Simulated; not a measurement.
# KAlH₄ — ²⁷Al NMR of the central transition

Cell: an entry of the Crystallography Open Database (COD; perhaps a calculated or model structure) whose atoms were relaxed with PBE, the cell held.

```cif
data_KAlH4
_symmetry_space_group_name_H-M 'I4_1/a:1'
_symmetry_Int_Tables_number 88
_cell_length_a 5.4420
_cell_length_b 5.4420
_cell_length_c 12.6610
_cell_angle_alpha 90.000
_cell_angle_beta 90.000
_cell_angle_gamma 90.000
loop_
_atom_site_label
_atom_site_type_symbol
_atom_site_symmetry_multiplicity
_atom_site_Wyckoff_symbol
_atom_site_fract_x
_atom_site_fract_y
_atom_site_fract_z
K K 4 a 0.0000 0.5000 0.2500
Al Al 4 b 0.5000 0.0000 0.2500
H H 16 f 0.7306 0.0954 0.1778
```

One atom of each set is listed; the run and its k-mesh use a cell of 12 atoms with edges of 7.41, 7.41, 7.41 Å.

Method: Kohn–Sham DFT, PBE, plane waves and PAW, scalar-relativistic, 420 eV cutoff, Γ-centred 7×7×7 k-points, Fermi–Dirac smearing 0.02 eV.

²⁷Al has I = 5/2 and Q = 146.6 mb (Pyykkö 2018); at 18.8 T its Larmor frequency is ν₀ = 208.7 MHz. Only the quadrupole interaction is simulated: positions count from each site's isotropic chemical shift, and J coupling is left out, as are shift anisotropy and dipolar coupling, which fast spinning averages.

Task: What does the ²⁷Al spectrum (fast magic-angle spinning) show for each site?

Result: 

| site | first shell | C_Q (MHz) | η | P_Q (MHz) | δ_QIS (ppm) | breadth (kHz) |
| --- | --- | --- | --- | --- | --- | --- |
| Al | 4 H at 1.64 Å | 2.06 | 0.00 | 2.06 | -0.583 | 0.261 |

δ_QIS = −(ν_Q²/30ν₀²)[I(I+1) − 3/4](1 + η²/3) × 10⁶ ppm with ν_Q = 3|C_Q|/[2I(2I−1)]; it falls as 1/B₀² in ppm, and the breadth as 1/B₀ in kHz.

An axis of threefold or higher order runs through Al, so V_zz lies along it and η is zero.

The run behind this (12 atoms in its input) took 36 s (wall time) on one thread of Arm Neoverse V2, with a peak memory of 0.56 GiB. Launch command: `dft run input.yaml --threads 1 --pin off --max-ram 2560MiB --backend cpu --events-out ev --progress --plain --runs-dir out`. The host was shared, and the program was a development build.
